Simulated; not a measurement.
**Density of states of YTl**

```cif
data_structure
_symmetry_space_group_name_H-M 'Pm-3m'
_symmetry_Int_Tables_number 221
_cell_length_a 3.7510
_cell_length_b 3.7510
_cell_length_c 3.7510
_cell_angle_alpha 90.000
_cell_angle_beta 90.000
_cell_angle_gamma 90.000
_cell_volume 52.78
loop_
_atom_site_label
_atom_site_type_symbol
_atom_site_symmetry_multiplicity
_atom_site_Wyckoff_symbol
_atom_site_fract_x
_atom_site_fract_y
_atom_site_fract_z
_atom_site_occupancy
Y1 Y 1 b 0.50000 0.50000 0.50000 1
Tl1 Tl 1 a 0.00000 0.00000 0.00000 1
```

The runs use the primitive cell with vectors (3.751, 0.000, 0.000), (0.000, 3.751, 0.000), (0.000, 0.000, 3.751) Å, to which the k mesh refers.

The structure is cubic, space group Pm-3m (No. 221). The conventional cell has a = 3.751 Å, b = 3.751 Å, c = 3.751 Å, α = 90.00°, β = 90.00°, γ = 90.00°. Y (site symmetry m-3m) is surrounded by 8 Tl at 3.25 Å. Tl (site symmetry m-3m) is surrounded by 8 Y at 3.25 Å.

The cell is COD entry 1527195, as deposited and not checked against the literature; nothing was relaxed.

Spin–orbit coupling is left out, though it moves levels of the heavy atoms by tenths of an eV or more.

These are results of DFT, PBE, all-electron LAPW, scalar-relativistic, not measurements.

Numerical set-up: a Γ-centred 11×11×11 k mesh, Fermi–Dirac smearing of 0.08 eV, basis error target 0.25 meV/atom, no spin polarisation.

States per eV and cell, averaged over 0.6 eV, from -11.8 to 3.0 eV, with energies (bin centres) from the Fermi level; empty bins are left out. The partial columns, the largest 5 alone, are projections on Löwdin-orthogonalised atomic shells (those that the program's projection atoms carry: the occupied ones and, for some elements, an empty d or f shell; other empty shells have no column), summed over atoms of an element. Weights on diffuse s and p shells depend on that basis and aren't pure angular character.

```csv
E (eV),total,Tl 5d,Y 4d,Tl 6p,Tl 6s,Y 5s
-11.6,16.67,16.47,0.11,0.02,0.01,0.03
-9.2,0.01,0.00,0.00,0.00,0.00,0.00
-8.6,0.19,0.00,0.00,0.02,0.09,0.07
-8.0,0.36,0.00,0.01,0.05,0.19,0.09
-7.4,0.62,0.00,0.06,0.09,0.37,0.08
-6.8,1.23,0.01,0.23,0.13,0.79,0.04
-6.2,0.69,0.01,0.20,0.05,0.42,0.00
-5.6,0.19,0.00,0.05,0.01,0.12,0.00
-5.0,0.05,0.00,0.01,0.00,0.04,0.00
-3.8,0.15,0.00,0.03,0.08,0.01,0.02
-3.2,0.39,0.00,0.08,0.21,0.02,0.05
-2.6,0.85,0.01,0.24,0.46,0.03,0.08
-2.0,1.74,0.01,0.62,0.91,0.05,0.10
-1.4,1.16,0.01,0.43,0.63,0.04,0.02
-0.8,1.23,0.01,0.60,0.56,0.03,0.01
-0.2,1.40,0.01,1.00,0.32,0.04,0.01
0.4,2.10,0.02,1.46,0.40,0.08,0.11
1.0,2.28,0.01,1.61,0.53,0.04,0.05
1.6,1.62,0.01,1.07,0.40,0.05,0.04
2.2,1.77,0.02,1.48,0.13,0.01,0.06
2.8,2.11,0.02,1.66,0.20,0.07,0.04
```

(1) Which of the resolved shells contributes most within 0.3 eV of the Fermi level?

(2) Where is the centre of the filled Tl 5d states between -14 eV and the top of the filled states?

## Answers

(1) Y 4d, with 70 % of all states there; Tl 6p follows with 21 %.

(2) -11.54 eV from the Fermi level.

The run behind this (2 atoms in its input) took 32 s (wall time) on one thread (processor not recorded). The program was a development build.
